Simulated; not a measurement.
## Elastic constants of CaSi$_{2}$: input and output

Method: DFT PBEsol, scalar-relativistic, plane waves, PAW.

Launched with:
```bash
dft run input.yaml --threads 1 --pin off --max-ram 4096MiB --backend cpu --events-out ev --progress --plain --runs-dir out
```

Input (bare energies are in eV):
```yaml
crystal:
  lattice:
    - [1.9047952697, 1.0997340617, 5.2198078511]
    - [-1.9047952697, 1.0997340617, 5.2198078511]
    - [0.0, -2.1994681234, 5.2198078511]
  atoms:
    - { symbol: Ca, position: [0.0, 0.0, 0.0] }
    - { symbol: Si, position: [0.802408773, 0.802408773, 0.802408773] }
    - { symbol: Si, position: [0.197591227, 0.197591227, 0.197591227] }
basis:
  ecutwfc: 420
kpoints:
  mp_grid: { grid: [12, 12, 12] }
hamiltonian:
  xc: pbesol
scf:
  occupations: { method: fermi_dirac, width: 0.15 }
output:
  forces: true
  stress: true
  eigenvalues: true
elastic:
  mode: relaxed_ion
  amplitude: 0.005
  stencil: two_point
```

From the output:
```
--- Elastic constants: 3 strain directions × 2 members + reference (group order 12) ---
  dense FFT box of the reference and of every strained cell: 40×40×40
  strains applied: 11, 33, 23; error gains: componentwise 1.00 (the most a stress slope's error grows in a printed constant), spectral 1.41 (1 for all six strains in a standard setting)
  reference relaxed by the batch: 2 steps; max|allowed force component| 5.86e-4 eV/Å at the deck's positions, 4.84e-5 at the last accepted step, 4.84e-5 by the solve of record
  largest displacement 3.8e-5 Å; the constants are those of the deck's cell at these positions:
  atoms:
    - { symbol: Ca, position: [-4.327275237795328e-22, -4.3272752377953315e-22, -4.327275237795328e-22] }
    - { symbol: Si, position: [0.8024063152682077, 0.8024063152682077, 0.8024063152682076] }
    - { symbol: Si, position: [0.19759368473179237, 0.19759368473179237, 0.1975936847317923] }
  C = ∂σ_k/∂η_j (tension-positive GPa; Voigt order 11 22 33 23 13 12):
       134.858     41.351     25.411      6.220      0.000      0.000
        41.351    134.858     25.411     -6.220      0.000      0.000
        25.403     25.403    136.099     -0.000      0.000      0.000
         6.221     -6.221      0.000     46.157      0.000      0.000
         0.000     -0.000      0.000      0.000     46.157      6.221
        -0.000      0.000     -0.000     -0.000      6.220     46.753
  reference stress σ⁰ (GPa):     -0.009     -0.009     -0.003     -0.000     -0.000     -0.000
  C* (energy form; C + prestress term) asymmetry max|C*_kj − C*_jk| = 1.783e-3 GPa — a small one proves nothing (zero by symmetry where the batch's group is 432, −43m or m−3m); a large one is finite-difference/SCF noise where every solve ...
  moduli (Voigt/Reuss/Hill, GPa): K = 65.57/65.43/65.50   G = 48.72/47.61/48.17   E = 116.05   ν = 0.205
  mechanically stable: yes (min eigenvalue of sym C = 40.23 GPa)
  strain η (Voigt 11):  stress-route row diagonal C_11 = 134.86 GPa, energy-path curvature d²(F+E_count+ΔE)/dδ²/Ω₀ = 134.86 GPa
         δ    σ_11 (GPa) F (eV) n_scf n_hpsi n_pw
    -5.000e-3      -0.6926       -3037.9953175       6  111248   1295   relax 3 steps, max|allowed force component| 7.45e-6 eV/Å
     5.000e-3       0.6560       -3037.9953671       7  107568   1309   relax 3 steps, max|allowed force component| 2.81e-6 eV/Å
  strain η (Voigt 33):  stress-route row diagonal C_33 = 136.10 GPa, energy-path curvature d²(F+E_count+ΔE)/dδ²/Ω₀ = 136.09 GPa
         δ    σ_33 (GPa) F (eV) n_scf n_hpsi n_pw
    -5.000e-3      -0.6941       -3037.9953243       7   42804   1292   relax 3 steps, max|allowed force component| 1.61e-7 eV/Å
     5.000e-3       0.6669       -3037.9953487       7   43874   1306   relax 3 steps, max|allowed force component| 3.60e-7 eV/Å
  strain η (Voigt 23):  stress-route row diagonal C_44 = 46.16 GPa, energy-path curvature d²(F+E_count+ΔE)/dδ²/Ω₀ = 46.16 GPa
         δ    σ_23 (GPa) F (eV) n_scf n_hpsi n_pw
    -5.000e-3      -0.2290       -3037.9957983       6  111391   1302   relax 3 steps, max|allowed force component| 2.05e-5 eV/Å
     5.000e-3       0.2326       -3037.9957960       7  110418   1304   relax 3 steps, max|allowed force component| 1.73e-6 eV/Å
```

The run took 3.5 min on 1 thread of Intel(R) Xeon(R) 6975P-C (Granite Rapids) (shared host), peak memory 0.84 GiB.

In a metal, frequencies and elastic constants depend on the k mesh and the smearing, soft modes and shear constants most.